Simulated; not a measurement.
**EuZn2Sb2 (P-3m1): a single-point run**

The task is a single-point run on EuZn2Sb2 (P-3m1). The structure is shown as the input types it.

Program: an electronic-structure code. Level of theory: DFT PBE+U, scalar-relativistic, plane waves, PAW. These are calculated values, not measurements.

1 further run of the same task is left out (it didn't finish). Runs told in other sessions of the task aren't counted.

### 1 The structure to begin with

The structure is trigonal, space group P-3m1 (No. 164). Conventional cell: a = 4.559 Å, b = 4.559 Å, c = 7.592 Å, α = 90.00°, β = 90.00°, γ = 120.00°. Eu (site symmetry -3m) is surrounded by 6 Sb at 3.32 Å and 6 Zn at 3.81 Å. Sb (site symmetry 3m) has 4 Zn at 2.73 to 2.81 Å and 3 Eu at 3.32 Å in its first shell of neighbours. Zn (site symmetry 3m) is surrounded by 4 Sb at 2.73 to 2.81 Å.

As a file:

```xyz
5
Lattice="4.5591 0.0000 0.0000 -2.2796 3.9483 0.0000 0.0000 0.0000 7.5915" Properties=species:S:1:pos:R:3 pbc="T T T"
Eu    0.0000    0.0000    0.0000
Sb    2.2796    1.3161    5.5655
Sb    0.0000    2.6322    2.0260
Zn    2.2796    1.3161    2.7573
Zn    0.0000    2.6322    4.8342
```

### 2 Running it

input.yaml reads:

```yaml
crystal:
  lattice:
    - [4.559136015913, 2.886767758573e-11, 0.0]
    - [-2.279568007981, 3.948327609075, 0.0]
    - [0.0, 0.0, 7.591510148]
  atoms:
    - { symbol: Eu, position: [0.0, 0.0, 0.0], spin: 7.0 }
    - { symbol: Sb, position: [0.6666666666667, 0.3333333333333, 0.7331207626] }
    - { symbol: Sb, position: [0.3333333333333, 0.6666666666667, 0.2668792374] }
    - { symbol: Zn, position: [0.6666666666667, 0.3333333333333, 0.36321476] }
    - { symbol: Zn, position: [0.3333333333333, 0.6666666666667, 0.63678524] }
basis:
  ecutwfc: 420
  ecutrho_ratio: 4
kpoints:
  mp_grid: { grid: [6, 6, 4] }
hamiltonian:
  xc: pbe
  hubbard: { sites: [{ species: Eu, l: f, u_eff: 6.0 }] }
scf:
  occupations: { method: gaussian, width: 0.05 }
  max_iter: 50
output:
  forces: true
  stress: true
magnetization:
  spin_polarized: true
  initial_magnetization: 1
```

Run with:

```bash
dft run input.yaml --threads 4 --pin off --max-ram 7168MiB --backend cpu --events-out ev --progress --plain --runs-dir out
```

**Question.** How will this run end, and is anything wrong with its input?

The program finished normally, with warnings (filled band counts differ across k points, stability check not made). That alone doesn't make the input a sound one.

In the input, magnetization.initial_magnetization is 1. A typed moment is only a start; here the run ends at the energy of the run without it (within 1 meV an atom), so the result stands.

No remedy is needed.

Timing: of two timed runs behind this (inputs of 5 atoms), the shorter took 19 s of wall time and the longer 57 s, on 4 threads of Arm Neoverse V1. The hosts were shared, so the times are rough. The program was a development build.
